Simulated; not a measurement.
## PdCl₂, one structure, two calculations

Cell: a computed structure from the Materials Project (it need not be an observed phase).

Space group R-3:H (No. 148); a = 13.1438, c = 8.9107 Å, γ = 120.00°.

| site | Wyckoff | site symmetry | x | y | z |
| --- | --- | --- | --- | --- | --- |
| Pd | 18f | 1 | 0.8332 | 0.9333 | 0.8467 |
| Cl7 | 18f | 1 | 0.4023 | 0.1024 | 0.3339 |
| Cl13 | 18f | 1 | 0.8346 | 0.9338 | 0.3020 |

One atom of each set is listed; the run and its k-mesh use a cell of 18 atoms with edges of 8.15, 8.15, 8.15 Å.

First run. All values are calculated (DFT, PBE, plane waves and PAW, scalar-relativistic, 420 eV cutoff, Γ-centred 4×4×4 k-points, Fermi–Dirac smearing 0.02 eV), not measured.

```json
{"site": "Pd", "V_zz (10²¹ V/m²)": "-14.32", "η": "0.01"}
{"site": "Cl7", "V_zz (10²¹ V/m²)": "-23.7", "η": "0.13"}
{"site": "Cl13", "V_zz (10²¹ V/m²)": "-24.4", "η": "0.10"}
```

Second run. The same atoms and settings, except that the functional is r2SCAN and the cutoff is 500 eV.

**Question.** Given the first result, estimate the second.

**Answer.** 

```json
{"site": "Pd", "V_zz": "-15.10", "η": "0.01", "change of V_zz": "-0.78"}
{"site": "Cl7", "V_zz": "-22.7", "η": "0.14", "change of V_zz": "+1.00"}
{"site": "Cl13", "V_zz": "-23.6", "η": "0.10", "change of V_zz": "+0.79"}
```

The largest change of V_zz is on Cl7, from -23.7 to -22.7. In per cent, |V_zz| changes by +5 on Pd, -4 to -3 on Cl (all sites that start above 0.5).

Without spin–orbit coupling (the program notes it for Pd) the gradients can shift by some per cent, and by up to a factor of two, as the program warns. With these PAW files V_zz is typically within 2 to 3 % of all-electron values, but misses above 10 % occur on Pd.

Run times: of two timed runs behind this (inputs of 18 atoms), the shorter needed 51 s of wall time and the longer 1.9 min, on one thread of Arm Neoverse V2. Launch command: `dft run input.yaml --threads 1 --pin off --max-ram 2560MiB --backend cpu --events-out ev --progress --plain --runs-dir out`. The hosts were shared, so the times are rough. The program was a development build.
